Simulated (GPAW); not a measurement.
SiO2:

```
Si O
1.0
     5.06907    0.00000    0.00000
    -2.53454    4.38995    0.00000
     0.00000    0.00000    8.55849
Si O
4 8
Direct
  0.33333 0.66667 0.43713
  0.33333 0.66667 0.06287
  0.66667 0.33333 0.56287
  0.66667 0.33333 0.93713
  0.42126 0.00000 0.00000
  0.33333 0.66667 0.25000
  0.66667 0.33333 0.75000
  0.00000 0.57874 0.50000
  0.57874 0.57874 0.00000
  0.57874 0.00000 0.50000
  0.42126 0.42126 0.50000
  0.00000 0.42126 0.00000
```

The cell comes from a database or a generator and needn't be the stable form of this composition.

Base run:

```yaml
Program: GPAW 26.7.0
Functional: r2SCAN
Potentials_or_basis: GPAW PAW data sets (gpaw-data 1.2.1)
Cutoff: 800 eV
Basis: pw
k_mesh: 4 × 4 × 2
Occupations: fermi-dirac, width 0.05 eV
Spin: no spin polarisation
```

Its results: band gap on the k mesh 6.25 eV, indirect (least direct gap 6.27 eV).

The run is repeated on the same cell with these changes: functional from r2SCAN to TB-mBJ; potentials or basis from GPAW PAW data sets (gpaw-data 1.2.1) to GPAW PAW data sets for LDA (gpaw-data 1.2.1). What comes out?

Band gap on the k mesh 9.20 eV, indirect (least direct gap 9.21 eV).

Caveats: a model potential gives levels but no total energy (some runs).

A k mesh can miss the band edges.

Wall time of the runs with 12 atoms in the input: TB-mBJ single point, 6.7 min; r2SCAN band structure, 14 min. They ran on one thread of AMD EPYC 9R45 (Zen 5). The times give a sense of scale, and aren't a controlled comparison. The hosts were shared with other jobs, which can slow a run.
